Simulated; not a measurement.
The system is SiO2.

```
Si O
1.0
     5.18680    0.00000    0.00000
     0.00000    8.46472    0.00000
    -2.55106    0.00000    4.56164
Si O
4 8
Direct
  0.71090 0.56358 0.31432
  0.28910 0.06358 0.68568
  0.37758 0.43879 0.64761
  0.62242 0.93879 0.35239
  0.66648 0.75114 0.33402
  0.43629 0.96511 0.52376
  0.55918 0.51224 0.97359
  0.33352 0.25114 0.66598
  0.56371 0.46511 0.47624
  0.44082 0.01224 0.02641
  0.06137 0.52664 0.47094
  0.93863 0.02664 0.52906
```

The cell comes from a database or a generator and needn't be the stable form of this composition.

* Program: an electronic-structure code
* Task: relaxation of cell and atoms
* Functional: r2SCAN
* Dispersion: D3(BJ)
* Potentials or basis: built-in PAW
* Cutoff: 500 eV (not typed: the program's choice for these potentials)
* k mesh: 6 × 3 × 6
* Occupations: fermi-dirac, width 0.05 eV
* Spin: no spin polarisation

At the start: volume 16.69 Å³/atom.

**Question.** How do energy, volume and symmetry change on relaxing?

**Answer.** It ends after 19 steps and the volume is 14.35 Å³/atom (-14.0 %); space group C222_1 (No. 20, to 0.05 Å).

Step by step:
```tsv
step	energy change (eV)	largest force (eV/Å)	volume (Å³)
1	0.0000	0.1522	200.28
2	-0.0608	0.0371	197.16
3	-0.0921	0.1430	192.98
4	-0.1534	0.0943	186.61
5	-0.1785	0.2031	180.16
6	-0.2245	0.0515	177.11
7	-0.2470	0.0520	175.37
8	-0.2622	0.0800	173.14
9	-0.2732	0.0189	171.66
10	-0.2749	0.0904	172.07
11	-0.2767	0.0577	172.59
12	-0.2774	0.0574	172.33
13	-0.2781	0.0026	172.06
14	-0.2783	0.0078	171.89
15	-0.2783	0.0061	171.78
16	-0.2783	0.0004	171.86
17	-0.2641	0.0006	171.86
18	-0.2641	0.0010	172.16
19	-0.2642	0.0010	172.16
```

Final structure:
```
CELL_PARAMETERS angstrom
4.84900 0.00000 -0.02208
0.00000 8.09325 0.00000
-2.40433 0.00000 4.39792
ATOMIC_POSITIONS crystal
Si 0.76843 0.56428 0.32617
Si 0.23157 0.06428 0.67383
Si 0.44222 0.43822 0.67373
Si 0.55778 0.93822 0.32627
O 0.65104 0.75125 0.30210
O 0.42849 0.94564 0.56784
O 0.71683 0.50127 0.99993
O 0.34896 0.25125 0.69790
O 0.57151 0.44564 0.43216
O 0.28317 0.00127 0.00007
O 0.13929 0.55684 0.56772
O 0.86071 0.05684 0.43228
```

Caveat: the plane-wave basis is chosen anew once the cell has moved, so the energies of steps on either side of that aren't comparable; the PAW data sets come from PBE, with cores solved anew for the run's functional, which leaves a small shift of forces and pressure; the dispersion damping was fitted for another functional or another form of the correction.

The r2SCAN+D3(BJ) cell relaxation behind this (12 atoms in its input) took 8 min of wall time on 4 threads of Arm Neoverse V1, with a peak memory of 1.1 GiB. Launch command: `dft run input.yaml --threads 4 --pin off --max-ram 11264MiB --backend cpu --events-out ev --progress --plain --runs-dir out`. The host was shared, and the program was a development build.
